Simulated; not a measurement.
Non-collinear states of HfCo (Pm-3m)

Geometry: a structure as deposited in COD, repeated to hold the magnetic orders; nothing is relaxed.

Functional, mesh and filling: PBE, 6×8×6 k mesh, Fermi–Dirac smearing of 0.05 eV. PAW means the program on its default frozen-core files; LAPW is all-electron LAPW. Site moments are integrated in spheres about the atoms, whose radii differ between the methods.

Input of the first run:

```yaml
crystal:
  lattice:
    - [0.0, 3.164, 3.164]
    - [3.164, 0.0, 0.0]
    - [0.0, 3.164, -3.164]
  atoms:
    - { symbol: Hf, position: [0.5, 0.5, 0.0] }
    - { symbol: Hf, position: [0.0, 0.5, 0.5] }
    - { symbol: Co, position: [0.0, 0.0, 0.0], spin: 1.1, spin_axis: [0.0, 0.0, 1.0] }
    - { symbol: Co, position: [0.5, 0.0, 0.5], spin: 1.1, spin_axis: [0.0, 0.0, 1.0] }
magnetization:
  noncollinear: true
kpoints:
  mp_grid: { grid: [6, 8, 6] }
scf:
  occupations: { method: fermi_dirac, width: 0.05 }
  lower_state_search: "off"
hamiltonian:
  xc: pbe
  pseudopotentials: { kind: paw }
output:
  eigenvalues: false
  write_density: true
  write_potential: true
  elf: true
  volumetric_format: npy
```

Command: `dft run input.yaml --threads 2 --pin off --max-ram 6144MiB --backend cpu --events-out ev --progress --plain --runs-dir out`

The input for «start Co3↑ Co4↓ on spinors» by LAPW differs from it in these lines, output keys apart:

```diff
-    - { symbol: Co, position: [0.5, 0.0, 0.5], spin: 1.1, spin_axis: [0.0, 0.0, 1.0] }
+    - { symbol: Co, position: [0.5, 0.0, 0.5], spin: 1.1, spin_axis: [0.0, 0.0, -1.0] }
-  pseudopotentials: { kind: paw }
+  pseudopotentials: { kind: all_electron, lapw: { basis_error: 0.0005 } }
```

The runs use spinors without spin–orbit coupling. In the held states a penalty keeps the direction of every atom that starts with a moment, the untilted ones along z, with sizes free, and the energy is taken at the target. Energies count from the run that starts parallel.

```json
{"state": "parallel moments on spinors", "ΔF PAW (meV/atom)": "0.0", "ΔF LAPW (meV/atom)": "0.0", "largest moment, PAW (μB)": "1.05", "size of M, PAW (μB/cell)": "1.82", "directions kept": "yes"}
{"state": "Co4 tilted by 30° from z and held", "ΔF PAW (meV/atom)": "+1.9", "ΔF LAPW (meV/atom)": "+2.0", "largest moment, PAW (μB)": "1.02", "size of M, PAW (μB/cell)": "1.71", "directions kept": "yes"}
{"state": "Co4 tilted by 60° from z and held", "ΔF PAW (meV/atom)": "+5.9", "ΔF LAPW (meV/atom)": "–", "largest moment, PAW (μB)": "0.94", "size of M, PAW (μB/cell)": "1.41", "directions kept": "yes"}
{"state": "Co4 tilted by 90° from z and held", "ΔF PAW (meV/atom)": "?", "ΔF LAPW (meV/atom)": "–", "largest moment, PAW (μB)": "0.85", "size of M, PAW (μB/cell)": "1.06", "directions kept": "yes"}
{"state": "Co4 tilted by 120° from z and held", "ΔF PAW (meV/atom)": "+12.9", "ΔF LAPW (meV/atom)": "+14.2", "largest moment, PAW (μB)": "0.79", "size of M, PAW (μB/cell)": "0.70", "directions kept": "yes"}
{"state": "Co4 tilted by 150° from z and held", "ΔF PAW (meV/atom)": "+15.0", "ΔF LAPW (meV/atom)": "–", "largest moment, PAW (μB)": "0.75", "size of M, PAW (μB/cell)": "?", "directions kept": "yes"}
{"state": "start Co3↑ Co4↓ on spinors", "ΔF PAW (meV/atom)": "+15.7", "ΔF LAPW (meV/atom)": "+17.3", "largest moment, PAW (μB)": "0.73", "size of M, PAW (μB/cell)": "0.00", "directions kept": "yes"}
```

**Question.** Fill in "ΔF PAW (meV/atom)" for the row "Co4 tilted by 90° from z and held".

**Answer.** +9.7.

**Question.** Fill in "size of M, PAW (μB/cell)" for the row "Co4 tilted by 150° from z and held".

**Answer.** 0.36.

**Question.** Fit ΔF(θ) = A(1 − cos θ) + B sin²θ to the PAW points, the reversed state at 180° included. How well does a Heisenberg model do?

**Answer.** A = +7.7 and B = +2.1 meV/atom, with a worst miss of 0.4 meV/atom. B isn't small beside A, so the turn needs more than bilinear exchange between fixed moments (biquadratic terms or changing moment sizes).

For the state «Co4 tilted by 30° from z and held», by PAW: Site moments (μB): Hf1 (-0.01, 0.00, -0.05); Hf2 (-0.01, 0.00, -0.05); Co3 (0.00, 0.00, 1.02); Co4 (0.51, 0.00, 0.89). Cell moment 1.71 μB.

The runs typed with the search for lower states off end where their start leads. Spin–orbit coupling is left out although heavy atoms are present. None of this fixes the real material's magnetic order: only patterns that fit the cell were computed, at zero temperature, with a functional that can overstate moments.

Run times: 11 timed runs behind this (inputs of 4 atoms) took 38 s to 10 min of wall time each (median 54 s), on 2 threads of Intel Xeon 6975P-C (Granite Rapids). The hosts were shared with other jobs. The program was a development build.
